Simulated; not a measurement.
**Is this CdTe structure stable?**

It was relaxed at this level from a Materials Project cell.

Computed with DFT PBE, scalar-relativistic, plane waves, PAW. The final run on the 4-atom cell used 420 eV, a Γ-centred 6×6×4 mesh, 0.02 eV smearing and no spin polarisation.

```cif
data_structure
_symmetry_space_group_name_H-M 'P 1'
_symmetry_Int_Tables_number 1
_cell_length_a 4.6767
_cell_length_b 4.6767
_cell_length_c 7.6655
_cell_angle_alpha 90.000
_cell_angle_beta 90.000
_cell_angle_gamma 120.000
_cell_volume 145.20
loop_
_atom_site_label
_atom_site_type_symbol
_atom_site_fract_x
_atom_site_fract_y
_atom_site_fract_z
_atom_site_occupancy
Cd1 Cd 0.33333 0.66667 0.00022 1
Cd2 Cd 0.66667 0.33333 0.50022 1
Te1 Te 0.33333 0.66667 0.37478 1
Te2 Te 0.66667 0.33333 0.87478 1
```

The zero of energy is the elements' standard structures at the same level; no fitted shifts are applied.

Q: These tests were run: energy against the elements; random kick, then relaxation without symmetry; phonons on a 2×2×1 q mesh. What do they show?

A:

```csv
test,result
energy against the elements,−0.459 eV/atom
"random kick, then relaxation without symmetry",returns
phonons on a 2×2×1 q mesh,no imaginary mode on the mesh
```

It fails none of these tests. Competing phases weren't compared here.

These runs have no spin–orbit coupling, which can matter for Te. The reference form of Te is held partly by dispersion forces, which this level lacks. The kick test ran on a coarse mesh. The run for the phonons used a 6×6×4 k mesh.

Wall times, where recorded: PBE single point (4 atoms), 29 s; PBE cell relaxation (4 atoms), 2.3 min; PBE phonon run, 25 min. They ran on one thread of Intel Xeon at 2.5 GHz (Skylake/Cascade Lake). Launch command: `dft run input.yaml --threads 1 --pin off --max-ram 2560MiB --backend cpu --events-out ev --progress --plain --runs-dir out`. Each time covers all that its run computed. The hosts were shared with other jobs. The program was a development build.
